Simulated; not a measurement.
# KCoF3: convergence with smearing width

Input of the first run (smearing width 0.3 eV); the others differ in this setting and in those tied to it:

The input input.yaml:

```yaml
crystal:
  lattice:
    - [4.071, 0.0, 0.0]
    - [0.0, 4.071, 0.0]
    - [0.0, 0.0, 4.071]
  atoms:
    - { symbol: Co, position: [0.508296, 0.497637, 0.486211], spin: 2.0 }
    - { symbol: K, position: [-0.018544, 3.3e-05, -0.004443] }
    - { symbol: F, position: [0.502504, 0.500885, 0.011855] }
    - { symbol: F, position: [0.504757, -0.009741, 0.498936] }
    - { symbol: F, position: [0.001171, 0.510153, 0.515082] }
hamiltonian:
  xc: lda
  pseudopotentials: { kind: paw }
magnetization:
  spin_polarized: true
kpoints:
  mp_grid: { grid: [5, 5, 5] }
scf:
  occupations: { method: gaussian, width: 0.3 }
output:
  forces: true
  stress: true
  eigenvalues: true
```

Potentials or basis: built-in PAW.

Launch:

```bash
$ dft run input.yaml --threads 2 --pin off --max-ram 5632MiB --backend cpu --events-out ev --progress --plain --runs-dir out
```

The cell isn't the ideal one: atoms moved at random, drawn with an rms of 0.05 Å.

Hardware: 2 threads of Arm Neoverse V2 (shared host).

Q: The values tried are 0.3 eV, 0.2 eV, 0.15 eV, 0.1 eV, 0.05 eV, 0.025 eV, 0.01 eV, 0.005 eV, loosest first. From which on does the energy stay within 1 meV/atom of the tightest run that finished?

A: From 0.05 eV on.

```tsv
smearing width	energy less the tightest run, at zero smearing (meV/atom)	pressure (GPa)	largest force (eV/Å)	SCF cycles	CPU time (s)	peak memory (GiB)
0.3 eV	-6.16	-6.32	0.756	15	39	0.49
0.2 eV	-3.64	-6.44	0.768	15	40	0.49
0.15 eV	-2.66	-6.50	0.775	14	38	0.49
0.1 eV	-1.73	-6.54	0.780	14	38	0.5
0.05 eV	-0.71	-6.56	0.784	17	43	0.49
0.025 eV	-0.19	-6.56	0.780	17	45	0.5
0.01 eV	-0.02	-6.57	0.771	17	49	0.5
0.005 eV	0.00	-6.57	0.769	18	60	0.49
```

Against the tightest run, the pressure stays within 0.1 GPa from 0.15 eV on; the largest force stays within 0.005 eV/Å from 0.01 eV on. Narrower smearing needs a denser k mesh, so at a fixed mesh the narrowest width isn't the most accurate. The tightest run that finished is the yardstick and may itself not be fully converged.

Caveat, for the tightest run too: the pressure holds a Pulay correction of +0.8 GPa for the finite cutoff; a cell with one magnetic atom can't hold antiferromagnetic order, which such compounds often take; semilocal functionals often make such compounds metallic where correlation or magnetic order opens a gap, which also shifts bond lengths; the PAW data sets come from PBE, with cores solved anew for the run's functional, which leaves a small shift of forces and pressure.
